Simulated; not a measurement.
# ScTaN (P1): convergence with k mesh

Aim: find how far k mesh must go before the results for ScTaN settle, at PBEsol. This setting moves, with any that are tied to it; all else stays.

Everything below comes from runs of the program. Logs are shortened: lines on timing, memory, paths and dates and some standing lists are left out, and cuts for length are marked.

## 1. The cell of the first run

The typed cell holds 6 atoms: a = 3.085 Å, b = 3.085 Å, c = 10.340 Å, α = 90.00°, β = 90.00°, γ = 120.00°.

The cell comes from a database or a generator and needn't be the stable form of this composition.

The cell isn't the ideal one: atoms moved at random, drawn with an rms of 0.05 Å.

## 2. With k mesh 3 × 3 × 1

input.yaml reads:

```yaml
crystal:
  lattice:
    - [3.0850655424, 0.0, 0.0]
    - [-1.5425327712, 2.6717451321, 0.0]
    - [0.0, 0.0, 10.340136]
  atoms:
    - { symbol: Ta, position: [0.328596, 0.657248, 0.248904] }
    - { symbol: Ta, position: [0.669649, 0.336688, 0.747201] }
    - { symbol: Sc, position: [0.021185, -0.005551, -0.00325] }
    - { symbol: Sc, position: [0.004338, -0.018215, 0.4988] }
    - { symbol: "N", position: [0.345919, 0.680209, 0.632758] }
    - { symbol: "N", position: [0.657547, 0.312583, 0.372546] }
hamiltonian:
  xc: pbesol
  pseudopotentials: { kind: paw }
kpoints:
  mp_grid: { grid: [3, 3, 1] }
scf:
  occupations: { method: fermi_dirac, width: 0.1 }
output:
  forces: true
  stress: true
  eigenvalues: true
```

Potentials or basis: built-in PAW.

Launch:

```bash
$ dft run input.yaml --threads 2 --pin off --max-ram 5632MiB --backend cpu --events-out ev --progress --plain --runs-dir out
```

It took 1 s on 2 threads of Arm Neoverse V2, shared host; peak memory 0.32 GiB.

What came out:

- Free energy: -24599.4081 eV
- Pressure: -3.4 GPa
- Largest force: 0.935 eV/Å
- Band gap on the k mesh: none (metal or under the smearing width)

## 3. With k mesh 4 × 4 × 1

input.yaml: that of step 2 with these lines changed.

```diff
@@ -16,3 +16,3 @@
 kpoints:
-  mp_grid: { grid: [3, 3, 1] }
+  mp_grid: { grid: [4, 4, 1] }
 scf:
```

Potentials or basis: built-in PAW.

Launch:

```bash
$ dft run input.yaml --threads 2 --pin off --max-ram 5632MiB --backend cpu --events-out ev --progress --plain --runs-dir out
```

Run time: 1.5 s. Hardware: 2 threads of Arm Neoverse V2, shared host; peak memory 0.33 GiB.

Results:

* Free energy: -24599.5383 eV
* Pressure: -4.2 GPa
* Largest force: 0.934 eV/Å
* Band gap on the k mesh: none (metal or under the smearing width)

## 4. With k mesh 5 × 5 × 2

input.yaml: that of step 3 with these lines changed.

```diff
@@ -16,3 +16,3 @@
 kpoints:
-  mp_grid: { grid: [4, 4, 1] }
+  mp_grid: { grid: [5, 5, 2] }
 scf:
```

Launch:

```bash
$ dft run input.yaml --threads 2 --pin off --max-ram 5632MiB --backend cpu --events-out ev --progress --plain --runs-dir out
```

Wall time 3.3 s (2 threads of Arm Neoverse V2, shared host); peak memory 0.35 GiB.

Results:

```yaml
Free_energy: -24599.5147 eV
Pressure: -4.4 GPa
Largest_force: 1.029 eV/Å
Band_gap_on_the_k_mesh: none (metal or under the smearing width)
```

## 5. With k mesh 6 × 6 × 2

input.yaml: that of step 4 with these lines changed.

```diff
@@ -16,3 +16,3 @@
 kpoints:
-  mp_grid: { grid: [5, 5, 2] }
+  mp_grid: { grid: [6, 6, 2] }
 scf:
```

Launch:

```bash
$ dft run input.yaml --threads 2 --pin off --max-ram 5632MiB --backend cpu --events-out ev --progress --plain --runs-dir out
```

Run time: 4.4 s. Hardware: 2 threads of Arm Neoverse V2, shared host; peak memory 0.38 GiB.

What came out:

* Free energy: -24599.4873 eV
* Pressure: -4.2 GPa
* Largest force: 1.081 eV/Å
* Band gap on the k mesh: none (metal or under the smearing width)

## 6. With k mesh 7 × 7 × 2

input.yaml: that of step 5 with these lines changed.

```diff
@@ -16,3 +16,3 @@
 kpoints:
-  mp_grid: { grid: [6, 6, 2] }
+  mp_grid: { grid: [7, 7, 2] }
 scf:
```

Potentials or basis: built-in PAW.

Launch:

```bash
$ dft run input.yaml --threads 2 --pin off --max-ram 5632MiB --backend cpu --events-out ev --progress --plain --runs-dir out
```

Run time: 5.9 s. Hardware: 2 threads of Arm Neoverse V2, shared host; peak memory 0.4 GiB.

Results (log left out):

* Free energy: -24599.4900 eV
* Pressure: -4.1 GPa
* Largest force: 1.084 eV/Å
* Band gap on the k mesh: none (metal or under the smearing width)

## 7. With k mesh 9 × 9 × 3

input.yaml: that of step 6 with these lines changed.

```diff
@@ -16,3 +16,3 @@
 kpoints:
-  mp_grid: { grid: [7, 7, 2] }
+  mp_grid: { grid: [9, 9, 3] }
 scf:
```

Launch:

```bash
$ dft run input.yaml --threads 2 --pin off --max-ram 5632MiB --backend cpu --events-out ev --progress --plain --runs-dir out
```

Wall time 15 s (2 threads of Arm Neoverse V2, shared host); peak memory 0.53 GiB.

It converged, with:

```
Free energy            : -24599.4870 eV
Pressure               : -4.2 GPa
Largest force          : 1.097 eV/Å
Band gap on the k mesh : none (metal or under the smearing width)
```

## 8. With k mesh 11 × 11 × 3

input.yaml: that of step 7 with these lines changed.

```diff
@@ -16,3 +16,3 @@
 kpoints:
-  mp_grid: { grid: [9, 9, 3] }
+  mp_grid: { grid: [11, 11, 3] }
 scf:
```

Launch:

```bash
$ dft run input.yaml --threads 2 --pin off --max-ram 5632MiB --backend cpu --events-out ev --progress --plain --runs-dir out
```

Wall time 22 s (2 threads of Arm Neoverse V2, shared host); peak memory 0.64 GiB.

It converged, with:

```yaml
Free_energy: -24599.4853 eV
Pressure: -4.1 GPa
Largest_force: 1.092 eV/Å
Band_gap_on_the_k_mesh: none (metal or under the smearing width)
```

## 9. With k mesh 14 × 14 × 4

input.yaml: that of step 8 with these lines changed.

```diff
@@ -16,3 +16,3 @@
 kpoints:
-  mp_grid: { grid: [11, 11, 3] }
+  mp_grid: { grid: [14, 14, 4] }
 scf:
```

Potentials or basis: built-in PAW.

Launch:

```bash
$ dft run input.yaml --threads 2 --pin off --max-ram 5632MiB --backend cpu --events-out ev --progress --plain --runs-dir out
```

Wall time 46 s (2 threads of Arm Neoverse V2, shared host); peak memory 1 GiB.

It converged, with:

```yaml
Free_energy: -24599.4856 eV
Pressure: -4.1 GPa
Largest_force: 1.087 eV/Å
Band_gap_on_the_k_mesh: none (metal or under the smearing width)
```

## 10. With k mesh 16 × 16 × 5

input.yaml: that of step 9 with these lines changed.

```diff
@@ -16,3 +16,3 @@
 kpoints:
-  mp_grid: { grid: [14, 14, 4] }
+  mp_grid: { grid: [16, 16, 5] }
 scf:
```

Potentials or basis: built-in PAW.

Launch:

```bash
$ dft run input.yaml --threads 2 --pin off --max-ram 5632MiB --backend cpu --events-out ev --progress --plain --runs-dir out
```

What it wrote:

```text
Warning: RAYON_NUM_THREADS=2 ignored (pool sized by the plan → 2); use --threads N
Engine: dft, aarch64-unknown-linux-gnu
Pseudopotentials: kind: paw
Pseudopotential: Ta, paw, valence charge 13, recommended cutoff 420 eV (normal), Ta.paw
Pseudopotential: Sc, paw, valence charge 11, recommended cutoff 420 eV (normal), Sc.paw
Pseudopotential: N, paw, valence charge 5, recommended cutoff 420 eV (normal), N.paw
Functional definition: PBEsol
  exchange = pbesol_x
  correlation = pbesol_c
Crystal: 6 atoms, lattice volume = 85.229 Å³
Basis set: ecut = 420 eV, 1631 PW (Γ), exchange–correlation on 48×48×144 points (8 copies of the dense FFT grid, shifted against one another)
Bands: 35, of which v1, the nominal top of the filled ones, is band 29 counted from 1 (28 counted from 0)
Symmetry: 1 space group operations
Space group: P1 (ITA 1), of the structure as read, at distance tolerance 4.4e-5 Å
k-points: 642 of 1280 (time reversal used)
Non-local potential: Ta, projectors of the file, l = 0: 3, l = 1: 2, l = 2: 2, l = 3: 1
Non-local potential: Sc, projectors of the file, l = 0: 3, l = 1: 2, l = 2: 3, l = 3: 1
Non-local potential: N, projectors of the file, l = 0: 2, l = 1: 2, l = 2: 1
PAW form: soft (Blöchl's): semilocal exchange-correlation on the pseudo side does not see the compensation charge
PAW frozen core: Ta, regenerated for the run's functional, and the local potential with it (the file was generated under x = pbe(κ = 0.804, μ = 0.2195149727645171), c = pbe(β = 0.06672455060314922))
PAW frozen core: Sc, regenerated for the run's functional, and the local potential with it (the file was generated under x = pbe(κ = 0.804, μ = 0.2195149727645171), c = pbe(β = 0.06672455060314922))
PAW frozen core: N, regenerated for the run's functional, and the local potential with it (the file was generated under x = pbe(κ = 0.804, μ = 0.2195149727645171), c = pbe(β = 0.06672455060314922))
PAW one-centre angular grid: Ta, 590 points (default); XC on 64 Gauss nodes
PAW one-centre angular grid: Sc, 590 points (default); XC on 64 Gauss nodes
PAW one-centre angular grid: N, 110 points (default); XC on 64 Gauss nodes
Initial density: superposition of atomic densities (neutral atoms: chi_scale 0, normalization atom), corrected by the library's trained network
Initial wavefunctions: pseudopotential atomic-orbital guess
Functional: x = pbesol(κ = 0.804, μ = 0.12345679012345678), c = pbesol(β = 0.046)
SCF iter   1: F=—  HF=-24599.542423 eV  |F-HF|=—  |Δ(HF+E_count)|=         —  Δρ=1.22e-2  dr2=7.28e-1  ethr=1.77e-3  ⟨swp⟩=4.5  Hψ=89557  notcnv=0
preconditioner: auto → Kerker (q_TF=auto, 2.559 Å⁻¹)  [metal: Δε(μ)=0.004 eV  Ē_g=6.986 eV  σ=0.100 eV  W_gap=0.01  n_scr=26 (ndim 8)  ℏωp=20.5 eV  f_vac=0.000  D(μ)=3.68/eV (n_scr^D=38)]
SCF iter   2: F=—  HF=-24599.504384 eV  |F-HF|=—  |Δ(HF+E_count)|=   3.80e-2  Δρ=5.51e-3  dr2=2.64e-1  ethr=1.26e-3  ⟨swp⟩=1.7  Hψ=28200  notcnv=0
SCF iter   3: F=—  HF=-24599.487049 eV  |F-HF|=—  |Δ(HF+E_count)|=   1.73e-2  Δρ=1.42e-3  dr2=1.51e-2  ethr=4.56e-4  ⟨swp⟩=2.0  Hψ=25266  notcnv=0
SCF iter   4: F=—  HF=-24599.485915 eV  |F-HF|=—  |Δ(HF+E_count)|=   1.13e-3  Δρ=5.84e-4  dr2=4.69e-4  ethr=2.60e-5  ⟨swp⟩=1.8  Hψ=25439  notcnv=0
SCF iter   5: F=—  HF=-24599.485837 eV  |F-HF|=—  |Δ(HF+E_count)|=   7.76e-5  Δρ=1.30e-4  dr2=3.71e-5  ethr=8.08e-7  ⟨swp⟩=2.0  Hψ=30000  notcnv=0
SCF iter   6: F=—  HF=-24599.485812 eV  |F-HF|=—  |Δ(HF+E_count)|=   2.49e-5  Δρ=3.33e-5  dr2=2.35e-6  ethr=6.40e-8  ⟨swp⟩=2.0  Hψ=29598  notcnv=0
SCF iter   7: F=—  HF=-24599.485812 eV  |F-HF|=—  |Δ(HF+E_count)|=   2.99e-7  Δρ=8.29e-6  dr2=1.09e-7  ethr=4.05e-9  ⟨swp⟩=2.0  Hψ=30161  notcnv=0
SCF iter   8: F=-24599.485812 eV  HF=-24599.485812 eV  |F-HF|=5.84e-9  |Δ(HF+E_count)|=   1.27e-8  Δρ=1.84e-6  dr2=7.22e-9  ethr=1.72e-10  ⟨swp⟩=6.6  Hψ=83205  notcnv=0
SCF 1 converged in 8 iterations: F = -24599.485812 eV  dr2 = 7.22e-9
SCF converged after 8 iterations
Free energy (F): -24599.485812 eV
Harris-Foulkes:  -24599.485812 eV  (|F-HF|=5.84e-9)
Internal energy: -24599.369719 eV  (E = F + TS)
E sigma→0 (E₀):  -24599.427766 eV
Entropy (-TS):   -0.116093 eV (-19.349 meV/atom)
Fermi energy:    15.352568 eV
--- Per-component energies (eV) ---
  E_band       = -459.973503
  E_kinetic    = 1519.783505
  E_local      = -3367.715716  (includes V_loc(G=0)·N_el)
  E_nonlocal   = 289.790675
  E_hartree    = 1209.374182
  E_xc         = -762.885167
  E_vxc        = -821.054297  (∫ρ·V_xc dr)
  E_paw        = -18653.183977  (= ΣΔE_a)
  E_vpaw       = -499.525565  (= ΣTr[D̂ρ^β])
  E_aug_tail   = 0.000490  (compensation charges beyond the density's cutoff)
  E_ewald      = -4835.275252
  E_core_change = 0.741541  (= ΣΔE_core)
  E_smearing   = -0.116093  (= −TS)
  E_closure    = 0.000000  (closes the sum)
  Σ components = -24599.485812   (vs F -24599.485812, Δ=0.00e0)
--- Forces (eV/Å), atoms counted from 1 ---
  atom   1  Ta     0.08172371    -0.16779442    -0.11778554
  atom   2  Ta     0.14657809     0.18503713     1.02307702
  atom   3  Sc    -0.15811518     0.01400320     0.14142947
  atom   4  Sc    -0.29508662     0.28090413     0.17255953
  atom   5  N      0.02700687    -0.59487767    -0.91253867
  atom   6  N      0.19789295     0.28272849    -0.30679440
  max |Σ_I F_I| component: 5.26e-5 eV/Å
--- Stress (GPa, compression-positive) ---
       -4.228814      -0.021440      -0.079736
       -0.021440      -3.766134      -0.352842
       -0.079736      -0.352841      -4.363701
  P = ⅓ Tr σ = -4.1195 GPa (-41.195 kbar)
--- Band table (eV; the first three rows and the last of 642) ---
  k-point 0: bands = ["-52.7167", "-52.6624", "-33.5742", "-33.3135", "-19.3211", "-19.2861", "-18.9283", "-18.9274", "-18.9143", "-18.9030", "-12.5396", "-12.0701", "-12.0673", "-11.9811", "-11.8143", "-11.8094", "-0.7495", "0.1275", "7.8765", "9.4743", "10.6217", "10.6521", "10.9216", "11.4157", "11.4631", "13.8616", "14.2790", "15.8669", "15.9262", "15.9782", "16.4322", "16.6656", "16.8237", "17.1643", "17.1823"]
  k-point 1: bands = ["-52.7167", "-52.6624", "-33.5742", "-33.3135", "-19.3207", "-19.2866", "-18.9283", "-18.9274", "-18.9143", "-18.9030", "-12.5394", "-12.0701", "-12.0673", "-11.9813", "-11.8143", "-11.8094", "-0.7480", "0.1255", "7.9000", "9.3902", "10.6224", "10.6537", "11.0310", "11.4138", "11.4614", "13.6100", "14.5605", "15.7802", "15.8966", "15.9480", "16.5500", "16.6122", "16.7422", "17.2685", "17.2749"]
  k-point 2: bands = ["-52.7167", "-52.6624", "-33.5742", "-33.3135", "-19.3201", "-19.2873", "-18.9283", "-18.9274", "-18.9144", "-18.9030", "-12.5390", "-12.0701", "-12.0673", "-11.9817", "-11.8143", "-11.8094", "-0.7456", "0.1224", "7.9414", "9.2651", "10.6235", "10.6555", "11.2040", "11.4108", "11.4583", "13.3516", "14.9431", "15.4686", "15.9252", "15.9794", "16.5076", "16.6234", "16.7390", "17.4402", "17.4878"]
  k-point 641: bands = ["-52.6776", "-52.6222", "-33.4786", "-33.2314", "-19.5502", "-19.5426", "-19.2047", "-19.1651", "-19.0698", "-19.0563", "-12.7573", "-12.3577", "-12.3428", "-12.2124", "-11.9330", "-11.8981", "0.1343", "0.6500", "8.0980", "9.1439", "10.1060", "10.3836", "10.5372", "11.2286", "12.8665", "13.3545", "14.2210", "14.7207", "14.9400", "15.7629", "16.0022", "17.5995", "17.6846", "18.5793", "19.2715"]
```

It took 74 s on 2 threads of Arm Neoverse V2, shared host; peak memory 1.5 GiB.

Results:

* Free energy: -24599.4858 eV
* Pressure: -4.1 GPa
* Largest force: 1.090 eV/Å
* Band gap on the k mesh: none (metal or under the smearing width)

## 11. Summary

```tsv
k mesh	energy less the tightest run, at zero smearing (meV/atom)	pressure (GPa)	largest force (eV/Å)	SCF cycles	CPU time (s)	peak memory (GiB)
3 × 3 × 1	14.82	-3.44	0.935	8	1.9	0.32
4 × 4 × 1	-9.52	-4.17	0.934	8	2.7	0.33
5 × 5 × 2	-4.79	-4.41	1.029	8	6.4	0.35
6 × 6 × 2	0.67	-4.15	1.081	7	8.6	0.38
7 × 7 × 2	-0.64	-4.09	1.084	8	12	0.4
9 × 9 × 3	-0.26	-4.16	1.097	8	29	0.53
11 × 11 × 3	0.11	-4.11	1.092	8	43	0.64
14 × 14 × 4	0.06	-4.12	1.087	8	91	1
16 × 16 × 5	0.00	-4.12	1.090	8	150	1.5
```

Against the tightest run, the energy stays within 1 meV/atom from 6 × 6 × 2 on; the pressure stays within 0.1 GPa from 6 × 6 × 2 on; the largest force stays within 0.005 eV/Å from 11 × 11 × 3 on. Meshes of other sizes hit other points, so gaps and Fermi surfaces needn't settle smoothly. The tightest run that finished is the yardstick and may itself not be fully converged.

Caveats: the PAW data sets come from PBE, with cores solved anew for the run's functional, which leaves a small shift of forces and pressure.
